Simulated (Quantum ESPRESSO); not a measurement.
Runs of Quantum ESPRESSO 7.5 on SiC (Moissanite 3C). It takes space group F-43m (No. 216, cubic). The conventional cell has a = 4.358 Å, b = 4.358 Å, c = 4.358 Å, α = 90.00°, β = 90.00°, γ = 90.00°. Si (site symmetry -43m) is surrounded by 4 C at 1.89 Å. Around C (site symmetry -43m) lie 4 Si at 1.89 Å. 

| task | level | potentials or basis | spin | cell | k mesh | cutoff (eV) | smearing | mixing beta | form of the LDA correlation | gap on the mesh (eV) | pressure (GPa) | V0 of scaled cells (Å³/atom) | B0 (GPa) |
| --- | --- | --- | --- | --- | --- | --- | --- | --- | --- | --- | --- | --- | --- |
| real-space fields | BLYP+D3 | PseudoDojo 0.4 FR PBE standard | non-collinear, ferromagnetic start, SOC | atoms moved at random, drawn with an rms of 0.1 Å | 7 × 7 × 7 | 1116 | gaussian 0.1 eV | 0.3 | - | 1.03 | 13.7 | - | - |
| band structure | LDA | PseudoDojo 0.4.1 SR LDA stringent | off | as given | 10 × 10 × 10 | 1116 | fermi-dirac 0.05 eV | 0.5 | PW92 | 1.33 | -5.0 | - | - |
| equation of state | PBEsol | GBRV 1.5 PBEsol | off | as given | 10 × 10 × 10 | 612 | fermi-dirac 0.05 eV | 0.5 | - | - | - | (b) | 221 |
| equation of state | BEEF-vdW | PseudoDojo 0.4.1 SR PBE standard | off | as given | 10 × 10 × 10 | 1116 | fermi-dirac 0.05 eV | 0.5 | - | - | - | (a) | 214 |

Task: Fill in the values left out.

Result: (a) 10.38; (b) 10.34.

Caveats: the potentials were made for another functional, which shifts forces and pressure (some runs); non-collinear GGA energies in this program can be off by tens of meV an atom and hang on the start (some runs); an odd mesh through Γ misses points on the zone boundary, where band edges often lie (some runs).

Runs at the PBE level aren't shown here.

Time and hardware: 4 timed runs behind this (inputs of 2 atoms) took 24 s to 11 min of wall time each, on one thread of Arm Neoverse V1. Of these: LDA band structure, 24 s; PBEsol equation of state, 41 s; BEEF-vdW equation of state, 8.3 min. This isn't a like-for-like benchmark. The hosts were shared with other jobs.
